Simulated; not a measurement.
Level of theory: DFT, PBEsol, scalar-relativistic, collinear spin; plane waves to 420 eV with PAW datasets, 10×10×6 k-mesh, Gaussian smearing of 0.05 eV. The datasets are the program's generated set soft_2.

The calculation on XCl2, where X is one element, gave:

* Space group: R-3m (No. 166) at a tolerance of 0.01 Å
* Conventional cell: a = 3.418 Å, b = 3.418 Å, c = 18.295 Å, α = 90.00°, β = 90.00°, γ = 120.00°
* Volume: 20.57 Å³/atom
* Band gap: 0.89 eV
* Smallest direct gap: 1.09 eV (over both spins)
* Magnetic state: ferromagnetic (the only order tried)
* Site spin moments: X 1.44; Cl 0.22 μB
* Spin moment of the cell: 2.00 μB
* Formation energy from the elements (0 K, uncorrected): -0.67 eV/atom

Sites: X on 3a, Cl on 6c.

Q: Which element is X?
A. Fe
B. Zn
C. Ni
D. Co

A: C. X is Ni, so the compound is NiCl2.

The chain of runs began from a cell as deposited in COD, expanded in volume. The relaxation changed the space group from C2/m to R-3m (read at 0.02 Å), so the results may not describe the measured structure. The database's entry of this formula in the relaxed cell's space group, R-3m, not the entry of the start, has axes of 3.483 × 3.483 × 17.400 Å and 20.31 Å³/atom (1963), the relaxed one 3.418 × 3.418 × 18.295 Å and 20.57.

Kohn–Sham gaps of semilocal functionals lie under measured ones, often by a third or more. The run wasn't fully tested for a lower electronic state. Site moments are of spin, integrated over atomic spheres. The structure is built of weakly bound layers, and this functional has no dispersion term, so their spacing and all that hangs on it (volume, the soft elastic constants, low modes, dielectric constants) are poorly given. Only parallel moments were tried, so the real magnetic order may be another.

Timing: the run behind this (3 atoms in its input, 2 SCF iterations) took 27 s of wall time on 4 threads (processor not recorded). The program was a development build.
